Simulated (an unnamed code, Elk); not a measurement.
Convergence of LiPb

```
CELL_PARAMETERS angstrom
2.49350 1.43962 2.06267
-2.49350 1.43962 2.06267
0.00000 -2.87925 2.06267
ATOMIC_POSITIONS crystal
Li 0.50000 0.50000 0.50000
Pb 0.00000 0.00000 0.00000
```

Atoms are numbered in the order listed.

The conventional cell has a = 4.987 Å, b = 4.987 Å, c = 6.188 Å, α = 90.00°, β = 90.00°, γ = 120.00°. Around Li (atom 1) lie 8 Pb at 3.06 to 3.09 Å. Pb (atom 2) has 8 Li at 3.06 to 3.09 Å as nearest neighbours.

The cell is COD entry 1523130, as deposited and not checked against the literature; nothing was relaxed.

No spin–orbit coupling, which matters for the heavy atoms here.

Sphere radii of the base run: Li 1.80, Pb 2.80 bohr.

These are results of Elk 11.2.3 with local patches, DFT, PBE, all-electron APW+lo, Dirac cores, scalar-relativistic bands, not measurements.

Settings: a Γ-centred 9×9×9 k mesh, Fermi–Dirac smearing of 0.0544 eV, R·Kmax = 8 on the mean sphere radius, lmax = 10, no spin polarisation; the unnamed code's LAPW agrees with Elk's plain run of this crystal in finding no gap (where the two part, Elk's levels and gaps are left out). One setting is then changed at a time.

```tsv
rgkmax	free energy less the base's (meV/atom)	charge in the sphere of Li1 (e)	loops	basis size at Γ
8.0 (base)	0.0	2.126	18	227
5	542	2.120	16	81
7	21.2	2.125	17	171
10	-4.8	2.126	18	461
4.5	1046	2.116	16	57
7.5	6.5	2.126	17	197
```

Wall time with 2 atoms in the input: unnamed code, 17 s, on one thread of Arm Neoverse N1 (where recorded). Time covers all that its run computed. Some hosts were shared with other jobs. The unnamed code was a development build.
